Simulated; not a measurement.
HfS2: the effect of functional

Crystal: HfS2.

```
Hf S
1.0
     3.59047    0.00000    0.00000
    -1.79524    3.10944    0.00000
     0.00000    0.00000    5.97372
Hf S
1 2
Direct
  0.00000 0.00000 0.00000
  0.33333 0.66667 0.23605
  0.66667 0.33333 0.76395
```

The cell is a database's computed one.

The cell isn't the ideal one: volume scaled by 0.96.

Alike in all runs:

```yaml
Program: an electronic-structure code
Task: single point
Potentials_or_basis: all-electron LAPW, scalar-relativistic
Basis_error_allowed: 0.002 eV/atom
k_mesh: 8 × 8 × 5
Occupations: fermi-dirac, width 0.05 eV
Spin: no spin polarisation
```

| functional | cutoff | gap on the mesh (eV) | pressure (GPa) | largest force (eV/Å) |
| --- | --- | --- | --- | --- |
| LDA | 242 eV (chosen from the basis error) | 1.00 | 0.0 | 0.30 |
| PBEsol | 242 eV (chosen from the basis error) | ? | ? | ? |
| r2SCAN | 241 eV (chosen from the basis error) | 1.47 | 5.2 | 0.62 |

Task: What does the run with functional PBEsol give?

Result: gap on the mesh 1.06 eV; pressure 2.6 GPa; largest force 0.51 eV/Å.

Caveats: spin-orbit coupling is left out, which moves the levels of the heavy elements; an odd mesh through Γ misses points on the zone boundary, where band edges often lie; this functional lacks dispersion, which binds the layers, so the pressure and a relaxed spacing across them are unreliable (some runs).

Wall times with 3 atoms in the input: LDA single point, 3.6 s; PBEsol single point, 3.9 s; r2SCAN single point, 4.9 s. They ran on 2 threads of AMD EPYC 9R45 (Zen 5). Launch command: `dft run input.yaml --threads 2 --pin off --max-ram 6144MiB --backend cpu --events-out ev --progress --plain --runs-dir out`. The times give a sense of scale, and aren't a controlled comparison. The hosts were shared with other jobs. The program was a development build.
